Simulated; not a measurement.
ScF3: the effect of functional

Crystal: ScF3.

```
CELL_PARAMETERS angstrom
4.03902 0.00000 0.00000
0.00000 4.03902 0.00000
0.00000 0.00000 4.03902
ATOMIC_POSITIONS crystal
Sc 0.00000 0.00000 0.00000
F 0.00000 0.00000 0.50000
F 0.00000 0.50000 0.00000
F 0.50000 0.00000 0.00000
```

The cell isn't the ideal one: volume scaled by 1.02.

Alike in all runs:

```yaml
Program: an electronic-structure code
Task: single point
Potentials_or_basis: all-electron LAPW, scalar-relativistic
Basis_error_allowed: 0.002 eV/atom
k_mesh: 7 × 7 × 7
Occupations: fermi-dirac, width 0.05 eV
Spin: no spin polarisation
```

Problem. One run gave: gap on the mesh 6.22 eV; pressure -1.3 GPa. Which functional did it use?
A. LDA
B. r2SCAN
C. PBEsol

Solution. C.

```csv
functional,cutoff,gap on the mesh (eV),pressure (GPa)
LDA,351 eV (chosen from the basis error),6.14,-4.7
PBEsol,351 eV (chosen from the basis error),6.22,-1.3
r2SCAN,350 eV (chosen from the basis error),6.98,-0.7
```

Caveats: an odd mesh through Γ misses points on the zone boundary, where band edges often lie.

Wall-clock times with 4 atoms in the input: LDA single point, 8.1 s; PBEsol single point, 8.4 s; r2SCAN single point, 12 s. They ran on 2 threads of Arm Neoverse V1. This isn't a like-for-like benchmark. The hosts were shared, and the program was a development build.
